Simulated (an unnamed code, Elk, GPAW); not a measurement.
ZnSe: programs and potentials compared

```
Se Zn
1.0
     0.00000    2.83380    2.83380
     2.83380    0.00000    2.83380
     2.83380    2.83380    0.00000
Se Zn
1 1
Direct
  0.75000 0.75000 0.75000
  0.00000 0.00000 0.00000
```

Alike in all runs: task band structure; functional PBEsol; k mesh 8 × 8 × 8; occupations fermi-dirac, width 0.05 eV; no spin polarisation; no spin-orbit coupling. Pressure is positive in compression and, in plane waves, holds the error of the finite cutoff. Gaps are the smaller of the mesh's and the band path's.

```
                           program and potentials  plane-wave cutoff (eV)  notes  band gap (eV)  pressure (GPa)
  unnamed, all-electron LAPW, scalar-relativistic                       -      -           1.17           -1.11
GPAW, PAW data sets generated for this functional                     600      -           1.18           -1.15
                         Elk, all-electron APW+lo                       -      -           1.16               -
```

The band gap spans 1.16 (Elk, all-electron APW+lo) to 1.18 eV (GPAW, PAW data sets generated for this functional), with all-electron results at 1.16 to 1.17. The pressure spans -1.15 (GPAW, PAW data sets generated for this functional) to -1.11 GPa (unnamed code, all-electron LAPW, scalar-relativistic), with all-electron results at -1.11. Spin-orbit coupling, left out here, moves the band edges of heavy atoms.

Differences between rows come from potentials, basis sets and numerical settings, since the functional is the same but for its coding. Runs on potential files found faulty are left out.

Wall-clock times with 2 atoms in the input: PBEsol band structure in the unnamed code, 47 s on one thread of Intel Xeon at 2.5 GHz (Skylake/Cascade Lake). The times give a sense of scale. The hosts were shared with other jobs. The unnamed code was a development build.
